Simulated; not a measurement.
Rigid (100) slab of ZnS, space group F-43m (No. 216):

```xyz
6
Lattice="3.7876 0.0000 0.0000 0.0000 3.7876 0.0000 0.0000 0.0000 23.6956" Properties=species:S:1:pos:R:3 pbc="T T T"
S     0.0000    1.8938    8.5000
Zn    1.8938    1.8938    9.8391
S     1.8938    0.0000   11.1783
Zn    0.0000    0.0000   12.4106
S     0.0000    1.8938   13.8884
Zn    1.8938    1.8938   15.1291
```

Level of theory: DFT PBEsol, scalar-relativistic, plane waves, PAW. Cutoff 420 eV; k points 7×7×1 on the computed 7-atom cell (Γ-centred); Gaussian smearing, width 0.05 eV; no spin polarisation. A dipole correction removes the field between periodic images along c.

An adatom of Zn is held over the places (i/4, j/4) of the 1×1 surface cell, counted from the highest atom (Zn), and only its height relaxes; one adatom per 14.3 Å².

Heights over the highest slab atom in Å:

| i | j=0 | j=1 | j=2 | j=3 |
| --- | --- | --- | --- | --- |
| 0 | 2.42 | 2.18 | 1.57 | 2.18 |
| 1 | 2.22 | 1.97 | 1.37 | 1.97 |
| 2 | 1.73 | 1.51 | 1.08 | 1.51 |
| 3 | 2.22 | 1.97 | 1.37 | 1.97 |

Q: Among these places, where is the adatom most and least stable, and how far apart in energy?

A: Lowest at (i, j) = (0, 2); highest at (0, 0), 0.63 eV above. All energies in eV:

```csv
i,j=0,j=1,j=2,j=3
0,0.63,0.52,0.00,0.52
1,0.58,0.48,0.09,0.48
2,0.29,0.26,0.13,0.26
3,0.58,0.48,0.09,0.48
```

Wall times, where recorded: PBEsol cell relaxation (2 atoms), 8.5 s on 2 threads; PBEsol relaxation (10 runs, 6 to 7 atoms), 10 to 59 s each on 4 threads. They ran on various Arm Neoverse and Intel Xeon processors. Each time covers all that its run computed. The hosts were shared with other jobs. The program was a development build.
